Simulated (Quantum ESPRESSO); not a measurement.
# NiO2 (C2/m) in Quantum ESPRESSO: further runs, part 2 of 2

Quantum ESPRESSO 7.5. Earlier steps stand in the parts before.

### Step 3. Single point, revPBE+U, collinear spin, ferromagnetic start

Contents of pw.in:

```
&CONTROL
  calculation = 'scf'
  prefix = 'pwscf'
  outdir = './tmp'
  pseudo_dir = './pseudo'
  tprnfor = .true.
  tstress = .true.
  disk_io = 'nowf'
/
&SYSTEM
  ibrav = 0
  nat = 3
  ntyp = 2
  ecutwfc = 104
  nbnd = 25
  input_dft = 'revpbe'
  occupations = 'smearing'
  smearing = 'gaussian'
  degauss = 0.00367493
  nspin = 2
  starting_magnetization(1) = 0.2222
  starting_magnetization(2) = 0
/
&ELECTRONS
  conv_thr = 1.2d-07
  electron_maxstep = 100
  mixing_beta = 0.7
  mixing_ndim = 20
/
ATOMIC_SPECIES
Ni    58.6934 Ni.upf
O     15.9990 O.upf
CELL_PARAMETERS angstrom
   2.4376995600   -1.4070497400    0.0000000000
   2.4376995600    1.4070497400    0.0000000000
  -1.6073197100    0.0000000000    4.5253091800
ATOMIC_POSITIONS crystal
Ni     0.0000000000    0.0000000000    0.0000000000
O      0.7380000000    0.7380000000    0.2310000000
O      0.2620000000    0.2620000000    0.7690000000
K_POINTS automatic
8 8 4 0 0 0
HUBBARD {ortho-atomic}
U Ni-3d 5.0
```

Potentials or basis: PseudoDojo 0.4 SR PBEsol stringent.

Command:

```console
$ OMP_NUM_THREADS=1 mpirun -n 2 pw.x -nk 2 -in pw.in > pw.out
```

pw.out:

```text
This program is part of the open-source Quantum ESPRESSO suite
     for quantum simulation of materials; please cite
         "P. Giannozzi et al., J. Phys.:Condens. Matter 21 395502 (2009);
         "P. Giannozzi et al., J. Phys.:Condens. Matter 29 465901 (2017);
         "P. Giannozzi et al., J. Chem. Phys. 152 154105 (2020);
     in publications or presentations arising from this work. More details at

     IMPORTANT: XC functional enforced from input :
     Exchange-correlation= REVPBE
                           (   1   4   4   4   0   0   0)
     Any further DFT definition will be discarded
     Please, verify this is what you really want

     Message from routine setup:
     using ibrav=0 with symmetry is DISCOURAGED, use correct ibrav instead

     K-points division:     npool     =       2
     Subspace diagonalization in iterative solution of the eigenvalue problem:
     a serial algorithm will be used

     G-vector sticks info
     --------------------
     sticks:   dense  smooth     PW     G-vecs:    dense   smooth      PW
     Sum         817     817    253                30043    30043    5145

     Using Slab Decomposition

     bravais-lattice index     =            0
     lattice parameter (alat)  =       5.3189  a.u.
     unit-cell volume          =     209.4906 (a.u.)^3
     number of atoms/cell      =            3
     number of atomic types    =            2
     number of electrons       =        30.00
     number of Kohn-Sham states=           25
     kinetic-energy cutoff     =     104.0000  Ry
     charge density cutoff     =     416.0000  Ry
     scf convergence threshold =      1.2E-07
     mixing beta               =       0.7000
     number of iterations used =           20  plain     mixing
     Exchange-correlation= REVPBE
                           (   1   4   4   4   0   0   0)
     Hubbard projectors: ortho-atomic
     Hubbard parameters of DFT+U (Dudarev formulation) in eV:
     U(Ni-3d) =  5.0000

     Internal variables: lda_plus_u =T, lda_plus_u_kind = 0

     Internal variables: orbital_resolved =F, hub_pot_fix =F, apply_U = F

     celldm(1)=   5.318889  celldm(2)=   0.000000  celldm(3)=   0.000000
     celldm(4)=   0.000000  celldm(5)=   0.000000  celldm(6)=   0.000000

     crystal axes: (cart. coord. in units of alat)
               a(1) = (   0.866080  -0.499905   0.000000 )
               a(2) = (   0.866080   0.499905   0.000000 )
               a(3) = (  -0.571058   0.000000   1.607779 )

     reciprocal axes: (cart. coord. in units 2 pi/alat)
               b(1) = (  0.577314 -1.000190  0.205053 )
               b(2) = (  0.577314  1.000190  0.205053 )
               b(3) = ( -0.000000  0.000000  0.621976 )
[... 181 lines left out ...]

     =================== HUBBARD OCCUPATIONS ===================
     ------------------------ ATOM    1 ------------------------
     Tr[ns(  1)] (up, down, total) =   4.99398  1.76443  6.75841
     Atomic magnetic moment for atom   1 =   3.22954
     SPIN  1
     eigenvalues:
       0.998  0.998  0.999  0.999  0.999
     eigenvectors (columns):
       0.000  0.002 -0.960  0.280  0.000
      -0.000  0.887  0.131  0.443  0.000
       0.899  0.000  0.000 -0.000  0.438
      -0.000  0.462 -0.247 -0.852 -0.000
[... 251 lines left out ...]
     iteration # 24     ecut=   104.00 Ry     beta= 0.70
     Davidson diagonalization with overlap
     ethr =  1.35E-09,  avg # of iterations =  1.3

     Magnetic moment per site  (integrated on atomic sphere of radius R)
     atom   1 (R=0.282)  charge= 15.2182  magn=  0.3391
     atom   2 (R=0.282)  charge=  5.1659  magn= -0.1592
     atom   3 (R=0.282)  charge=  5.1659  magn= -0.1592

     End of self-consistent calculation

     =================== HUBBARD OCCUPATIONS ===================
     ------------------------ ATOM    1 ------------------------
     Tr[ns(  1)] (up, down, total) =   4.28680  3.93442  8.22122
     Atomic magnetic moment for atom   1 =   0.35237
     SPIN  1
     eigenvalues:
       0.646  0.662  0.992  0.994  0.994
     eigenvectors (columns):
       0.000 -0.003 -0.973  0.232  0.000
      -0.000  0.792  0.139  0.594  0.000
       0.805  0.000  0.000 -0.000  0.593
      -0.000  0.610 -0.185 -0.770 -0.000
      -0.593 -0.000  0.000 -0.000  0.805
     occupation matrix ns (before diag.):
       0.992  0.001 -0.000  0.000  0.000
       0.001  0.785 -0.000 -0.160  0.000
[... 6 lines left out ...]
     eigenvectors (columns):
       0.007  0.000  0.695  0.719  0.000
      -0.802  0.000 -0.426  0.419  0.000
       0.000  0.814  0.000 -0.000  0.580
      -0.598  0.000  0.579 -0.555 -0.000
      -0.000 -0.580  0.000 -0.000  0.814
     occupation matrix ns (before diag.):
       0.996  0.003 -0.000  0.002  0.000
       0.003  0.658 -0.000 -0.252  0.000
      -0.000 -0.000  0.652  0.000  0.245
       0.002 -0.252  0.000  0.808 -0.000
       0.000  0.000  0.245 -0.000  0.821

     Number of occupied Hubbard levels =    8.2212

     Number of k-points >= 100: set verbosity='high' to print the bands.

     the Fermi energy is     7.4615 ev

!    total energy              =    -404.50668933 Ry
     estimated scf accuracy    <       0.00000009 Ry
     smearing contrib. (-TS)   =      -0.00000000 Ry
     internal energy E=F+TS    =    -404.50668933 Ry

     The total energy is F=E-TS. E is the sum of the following terms:
     one-electron contribution =    -302.58537393 Ry
     hartree contribution      =     165.10296684 Ry
     xc contribution           =     -60.26476958 Ry
     ewald contribution        =    -206.94046851 Ry
     Hubbard energy            =       0.18095585 Ry

     total magnetization       =    -0.00 Bohr mag/cell
     absolute magnetization    =     0.72 Bohr mag/cell

     convergence has been achieved in  24 iterations

     Forces acting on atoms (cartesian axes, Ry/au):

     atom    1 type  1   force =    -0.00000000   -0.00000000   -0.00000000
     atom    2 type  2   force =     0.00958765   -0.00000000   -0.05567704
     atom    3 type  2   force =    -0.00958765    0.00000000    0.05567704

     Total force =     0.079898     Total SCF correction =     0.000084

     Computing stress (Cartesian axis) and pressure

          total   stress  (Ry/bohr**3)                   (kbar)     P=      -44.13
  -0.00020990  -0.00000000   0.00017519          -30.88       -0.00       25.77
   0.00000000  -0.00007930  -0.00000000            0.00      -11.67       -0.00
   0.00017519   0.00000000  -0.00061068           25.77        0.00      -89.83

=------------------------------------------------------------------------------=
   JOB DONE.
=------------------------------------------------------------------------------=
```

Run time: 4 min. Hardware: 2 MPI ranks of Arm Neoverse V1, shared host; peak memory 0.52 GiB.

What came out:

```
Free energy                                           : -5503.5939 eV
Pressure                                              : -4.4 GPa
Largest force                                         : 1.453 eV/Å
Band gap on the k mesh                                : 0.51 eV, indirect (least direct gap 0.86 eV)
Net moment                                            : 0.00 μB per cell
Absolute moment                                       : 0.72 μB per cell
Site moments                                          : Ni +0.34; O -0.16 μB
Valence electrons inside the program's atomic spheres : Ni 15.22; O 5.17
```

Forces on the atoms (eV/Å):
```
Ni   0.000  0.000  0.000
O    0.247  0.000 -1.432
O   -0.247  0.000  1.432
```

Stress tensor (GPa, compression positive):
```
-3.09  0.00  2.58
 0.00 -1.17  0.00
 2.58  0.00 -8.98
```

Levels at points of the mesh, in eV from the valence-band top:
Spin up:
| k point | band 13 | band 14 | band 15 | band 16 | band 17 | band 18 |
| --- | --- | --- | --- | --- | --- | --- |
| (0.00, 0.00, 0.00) | -0.46 | -0.39 | -0.01 | 1.76 | 1.91 | 7.89 |
| (0.00, 0.00, -0.50) | -0.97 | -0.57 | -0.47 | 1.81 | 1.98 | 9.53 |
| (0.00, -0.50, 0.00) | -1.92 | -1.73 | -1.63 | 1.21 | 1.62 | 12.74 |
| (0.00, -0.50, -0.50) | -2.20 | -1.88 | -1.26 | 1.67 | 1.80 | 11.83 |
| (-0.50, -0.50, 0.00) | -2.16 | -1.90 | -1.23 | 1.63 | 1.91 | 11.76 |
| (-0.50, -0.50, -0.50) | -1.90 | -1.71 | -1.49 | 1.10 | 1.74 | 12.75 |
Spin down:
| k point | band 11 | band 12 | band 13 | band 14 | band 15 | band 16 | band 17 | band 18 | band 19 | band 20 |
| --- | --- | --- | --- | --- | --- | --- | --- | --- | --- | --- |
| (0.00, 0.00, 0.00) | -2.90 | -1.63 | -0.73 | -0.67 | -0.39 | 2.28 | 2.39 | 7.81 | 11.42 | 15.93 |
| (0.00, 0.00, -0.50) | -2.87 | -2.02 | -1.08 | -0.84 | -0.75 | 2.32 | 2.45 | 9.40 | 10.70 | 16.19 |
| (0.00, -0.50, 0.00) | -2.84 | -2.53 | -2.01 | -1.92 | -1.75 | 1.83 | 2.20 | 12.66 | 13.22 | 15.63 |
| (0.00, -0.50, -0.50) | -2.81 | -2.39 | -2.12 | -1.94 | -1.59 | 2.16 | 2.34 | 11.78 | 12.49 | 15.66 |
| (-0.50, -0.50, 0.00) | -2.91 | -2.29 | -2.13 | -1.89 | -1.54 | 2.13 | 2.43 | 11.71 | 12.51 | 15.60 |
| (-0.50, -0.50, -0.50) | -2.92 | -2.43 | -1.95 | -1.80 | -1.76 | 1.78 | 2.29 | 12.66 | 13.17 | 15.37 |

Eigenvalues of the final occupation matrices:
```
   site  spin  trace               eigenvalues
Ni 1 3d     1   4.29  0.65 0.66 0.99 0.99 0.99
Ni 1 3d     2   3.93  0.47 0.48 1.00 1.00 1.00
```

Caveat: the potentials were made for another functional, which shifts forces and pressure; the moment fell far below its start of 4 μB, so a state of higher moment may lie lower in energy.

### Step 4. Single point, RPBE+U, collinear spin, ferromagnetic start

Changes to pw.in since step 3:

```diff
@@ -15,3 +15,3 @@
   nbnd = 25
-  input_dft = 'revpbe'
+  input_dft = 'rpbe'
   occupations = 'smearing'
```

Potentials or basis: PseudoDojo 0.4 SR PBEsol stringent.

Command:

```console
$ OMP_NUM_THREADS=1 mpirun -n 2 pw.x -nk 2 -in pw.in > pw.out
```

pw.out:

```text
This program is part of the open-source Quantum ESPRESSO suite
     for quantum simulation of materials; please cite
         "P. Giannozzi et al., J. Phys.:Condens. Matter 21 395502 (2009);
         "P. Giannozzi et al., J. Phys.:Condens. Matter 29 465901 (2017);
         "P. Giannozzi et al., J. Chem. Phys. 152 154105 (2020);
     in publications or presentations arising from this work. More details at

     IMPORTANT: XC functional enforced from input :
     Exchange-correlation= RPBE
                           (   1   4  44   4   0   0   0)
     Any further DFT definition will be discarded
     Please, verify this is what you really want

     Message from routine setup:
     using ibrav=0 with symmetry is DISCOURAGED, use correct ibrav instead

     K-points division:     npool     =       2
     Subspace diagonalization in iterative solution of the eigenvalue problem:
     a serial algorithm will be used

     G-vector sticks info
[... 468 lines left out ...]
       0.002 -0.256  0.000  0.805 -0.000
       0.000  0.000  0.250 -0.000  0.818

     Number of occupied Hubbard levels =    8.2184

     Number of k-points >= 100: set verbosity='high' to print the bands.

     the Fermi energy is     7.5352 ev

!    total energy              =    -404.54996589 Ry
     estimated scf accuracy    <       0.00000005 Ry
     smearing contrib. (-TS)   =      -0.00000000 Ry
     internal energy E=F+TS    =    -404.54996589 Ry

     The total energy is F=E-TS. E is the sum of the following terms:
     one-electron contribution =    -302.63481441 Ry
     hartree contribution      =     165.17296265 Ry
     xc contribution           =     -60.32737752 Ry
     ewald contribution        =    -206.94046851 Ry
     Hubbard energy            =       0.17973189 Ry

     total magnetization       =     0.00 Bohr mag/cell
     absolute magnetization    =     0.79 Bohr mag/cell

     convergence has been achieved in  18 iterations

     Forces acting on atoms (cartesian axes, Ry/au):

     atom    1 type  1   force =     0.00000000    0.00000000    0.00000000
     atom    2 type  2   force =     0.00957798   -0.00000000   -0.05317897
     atom    3 type  2   force =    -0.00957798    0.00000000    0.05317897

     Total force =     0.076417     Total SCF correction =     0.000302

     Computing stress (Cartesian axis) and pressure

          total   stress  (Ry/bohr**3)                   (kbar)     P=      -30.93
  -0.00011204  -0.00000000   0.00017469          -16.48       -0.00       25.70
  -0.00000000   0.00001933   0.00000000           -0.00        2.84        0.00
   0.00017469  -0.00000000  -0.00053814           25.70       -0.00      -79.16

=------------------------------------------------------------------------------=
   JOB DONE.
=------------------------------------------------------------------------------=
```

It took 3.2 min on 2 MPI ranks of Arm Neoverse V1, shared host; peak memory 0.52 GiB.

Results:

```
Free energy                                           : -5504.1827 eV
Pressure                                              : -3.1 GPa
Largest force                                         : 1.389 eV/Å
Band gap on the k mesh                                : 0.47 eV, indirect (least direct gap 0.82 eV)
Net moment                                            : 0.00 μB per cell
Absolute moment                                       : 0.79 μB per cell
Site moments                                          : Ni +0.37; O -0.18 μB
Valence electrons inside the program's atomic spheres : Ni 15.22; O 5.17
```

Forces in eV/Å, atoms in the order of the input:
```
Ni   0.000  0.000  0.000
O    0.246  0.000 -1.367
O   -0.246  0.000  1.367
```

Stress tensor (GPa, compression positive):
```
-1.65  0.00  2.57
 0.00  0.28  0.00
 2.57  0.00 -7.92
```

Eigenvalues of the final occupation matrices:
```
   site  spin  trace               eigenvalues
Ni 1 3d     1   4.30  0.65 0.67 0.99 0.99 0.99
Ni 1 3d     2   3.92  0.46 0.47 1.00 1.00 1.00
```

Caveat: the potentials were made for another functional, which shifts forces and pressure; the moment fell far below its start of 4 μB, so a state of higher moment may lie lower in energy. The state reached can hang on the start; a lower one may exist.

### Step 5. Single point, PW91+U, collinear spin, ferromagnetic start

Changes to pw.in since step 4:

```diff
@@ -15,3 +15,3 @@
   nbnd = 25
-  input_dft = 'rpbe'
+  input_dft = 'XC-000I-000I-109L-134L-000I-000I'
   occupations = 'smearing'
```

Potentials or basis: PseudoDojo 0.4 SR PBEsol stringent.

Command:

```console
$ OMP_NUM_THREADS=1 mpirun -n 2 pw.x -nk 2 -in pw.in > pw.out
```

pw.out:

```text
This program is part of the open-source Quantum ESPRESSO suite
     for quantum simulation of materials; please cite
         "P. Giannozzi et al., J. Phys.:Condens. Matter 21 395502 (2009);
         "P. Giannozzi et al., J. Phys.:Condens. Matter 29 465901 (2017);
         "P. Giannozzi et al., J. Chem. Phys. 152 154105 (2020);
     in publications or presentations arising from this work. More details at

     IMPORTANT: XC functional enforced from input :
     Exchange-correlation= XC-000I-000I-109L-134L-000I-000I
                           (   0   0 109 134   0   0   0)
     Any further DFT definition will be discarded
     Please, verify this is what you really want

     Message from routine setup:
     using ibrav=0 with symmetry is DISCOURAGED, use correct ibrav instead

     K-points division:     npool     =       2
     Subspace diagonalization in iterative solution of the eigenvalue problem:
[... 495 lines left out ...]
       0.002 -0.232  0.000  0.822 -0.000
       0.000  0.000  0.228 -0.000  0.832

     Number of occupied Hubbard levels =    8.2290

     Number of k-points >= 100: set verbosity='high' to print the bands.

     the Fermi energy is     7.3670 ev

!    total energy              =    -404.67429805 Ry
     estimated scf accuracy    <       0.00000003 Ry
     smearing contrib. (-TS)   =      -0.00000000 Ry
     internal energy E=F+TS    =    -404.67429805 Ry

     The total energy is F=E-TS. E is the sum of the following terms:
     one-electron contribution =    -302.39589983 Ry
     hartree contribution      =     164.85137468 Ry
     xc contribution           =     -60.37410831 Ry
     ewald contribution        =    -206.94046851 Ry
     Hubbard energy            =       0.18480393 Ry

     total magnetization       =     0.00 Bohr mag/cell
     absolute magnetization    =     0.42 Bohr mag/cell

     convergence has been achieved in  20 iterations

     Forces acting on atoms (cartesian axes, Ry/au):

     atom    1 type  1   force =     0.00000000    0.00000000    0.00000000
     atom    2 type  2   force =     0.00955143    0.00000000   -0.06296007
     atom    3 type  2   force =    -0.00955143    0.00000000    0.06296007

     Total force =     0.090058     Total SCF correction =     0.000118

     Computing stress (Cartesian axis) and pressure

          total   stress  (Ry/bohr**3)                   (kbar)     P=      -94.53
  -0.00056617  -0.00000000   0.00017782          -83.29       -0.00       26.16
  -0.00000000  -0.00043754  -0.00000000           -0.00      -64.37       -0.00
   0.00017782   0.00000000  -0.00092408           26.16        0.00     -135.94

=------------------------------------------------------------------------------=
   JOB DONE.
=------------------------------------------------------------------------------=
```

It took 3.4 min on 2 MPI ranks of Arm Neoverse V1, shared host; peak memory 0.52 GiB.

What came out:

```yaml
Free_energy: -5505.8743 eV
Pressure: -9.5 GPa
Largest_force: 1.637 eV/Å
Band_gap_on_the_k_mesh: 0.71 eV, indirect (least direct gap 1.04 eV)
Net_moment: 0.00 μB per cell
Absolute_moment: 0.42 μB per cell
Site_moments: Ni +0.20; O -0.09 μB
Valence_electrons_inside_the_program's_atomic_spheres: Ni 15.22; O 5.15
```

Forces on the atoms (eV/Å):
```
Ni   0.000  0.000  0.000
O    0.246  0.000 -1.619
O   -0.246  0.000  1.619
```

Eigenvalues of the final occupation matrices:
```tsv
site	spin	trace	eigenvalues
Ni 1 3d	1	4.22	0.61 0.62 0.99 0.99 0.99
Ni 1 3d	2	4.01	0.51 0.51 0.99 1.00 1.00
```

Caveat: the potentials were made for another functional, which shifts forces and pressure; the moment fell far below its start of 4 μB, so a state of higher moment may lie lower in energy. A k mesh can miss the band edges.

### Step 6. The runs side by side

| level | gap on the mesh (eV) | pressure (GPa) | moment (μB) | largest force (eV/Å) |
| --- | --- | --- | --- | --- |
| PBE+U | 0.61 | -8.7 | 0.00 | 1.59 |
| revPBE+U | 0.51 | -4.4 | 0.00 | 1.45 |
| RPBE+U | 0.47 | -3.1 | 0.00 | 1.39 |
| PW91+U | 0.71 | -9.5 | 0.00 | 1.64 |

Alike in all rows: task single point; potentials or basis PseudoDojo 0.4 SR PBEsol stringent; spin collinear, ferromagnetic start; Ni d U = 5 eV; cell as given; k mesh 8 × 8 × 4; cutoff (eV) 1415; smearing gaussian 0.05 eV.

On the cell as given the gap runs from 0.47 eV (RPBE+U) to 0.71 eV (PW91+U). The pressure there spans -9.5 GPa (PW91+U) to -3.1 GPa (RPBE+U); a positive pressure means that this level wants a larger cell, a negative one a smaller.

Caveats: the potentials were made for another functional, which shifts forces and pressure; the moment fell far below its start of 4 μB, so a state of higher moment may lie lower in energy.

Absolute energies hang on the potentials; compare differences alone.
